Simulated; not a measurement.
# Ga2AsP: the cost of one run

Program: an electronic-structure code. Level of theory: DFT r2SCAN, scalar-relativistic, plane waves, PAW. These are calculated values, not measurements.

1 further run of the same task is left out (set aside as unsound or not needed). Runs told in other sessions of the task aren't counted.

### Step 1. Starting point

It takes space group R3m (No. 160, trigonal). The conventional cell has a = 3.930 Å, b = 3.930 Å, c = 19.262 Å, α = 90.00°, β = 90.00°, γ = 120.00°. Ga (site symmetry 3m) has 3 P at 2.39 Å and 1 As at 2.45 Å in its first shell of neighbours. Ga (site symmetry 3m) is surrounded by 1 P at 2.36 Å and 3 As at 2.42 Å. P (site symmetry 3m) has 4 Ga at 2.36 to 2.39 Å in its first shell of neighbours. As (site symmetry 3m) has 4 Ga at 2.42 to 2.45 Å in its first shell of neighbours.

As a file:

```cif
data_structure
_symmetry_space_group_name_H-M 'R3m:H'
_symmetry_Int_Tables_number 160
_cell_length_a 3.9297
_cell_length_b 3.9297
_cell_length_c 19.2615
_cell_angle_alpha 90.000
_cell_angle_beta 90.000
_cell_angle_gamma 120.000
_cell_volume 257.59
loop_
_atom_site_label
_atom_site_type_symbol
_atom_site_symmetry_multiplicity
_atom_site_Wyckoff_symbol
_atom_site_fract_x
_atom_site_fract_y
_atom_site_fract_z
_atom_site_occupancy
Ga1 Ga 3 a 0.00000 0.00000 0.00239 1
Ga2 Ga 3 a 0.33333 0.66667 0.16419 1
P1 P 3 a 0.33333 0.66667 0.04162 1
As1 As 3 a 0.66667 0.33333 0.20847 1
```

It goes back to an entry of the Materials Project, which need not be the stable form.

This cell was relaxed beforehand with the same method: volume 21.47 Å³/atom, gap on the mesh 1.46 eV.

### Step 2. The reference cell

The reference gives a free energy of -13206.2036 eV, pressure 0.00 GPa, largest force 0.002 eV/Å and gap on the mesh 1.46 eV. It was computed beforehand with the settings of the runs below.

### Step 3. The scan: random displacements

All atoms are moved at random with no net shift, in some cells together with a random strain.

### Step 4. rms move = 0.370 Å

Input file input.yaml:

```yaml
crystal:
  lattice:
    - [2.5470168417, 1.241241499, 6.4159655176]
    - [-1.5486919345, 1.3789802089, 6.0861178196]
    - [0.6184476754, -2.294623379, 6.1935139276]
  atoms:
    - { symbol: Ga, position: [0.9059078009, 1.003443772, 1.0333949819] }
    - { symbol: Ga, position: [0.5336753311, 0.5093697625, 0.4878313576] }
    - { symbol: P, position: [0.7531189053, 0.5235025314, 0.6295556822] }
    - { symbol: As, position: [0.0572979527, 0.2136839241, 0.0992179682] }
basis:
  ecutwfc: 500
kpoints:
  mp_grid: { grid: [12, 12, 12] }
hamiltonian:
  xc: r2scan
scf:
  occupations: { method: gaussian, width: 0.05 }
output:
  forces: true
  stress: true
  eigenvalues: true
```

Command:

```
$ dft run input.yaml --threads 2 --pin off --max-ram 5120MiB --backend cpu --events-out ev --progress --plain --runs-dir out
```

What time and memory should one allow on 2 threads of AMD EPYC 9R45 (Zen 5), shared host?

About 68 s, with a peak of 2.2 GiB.
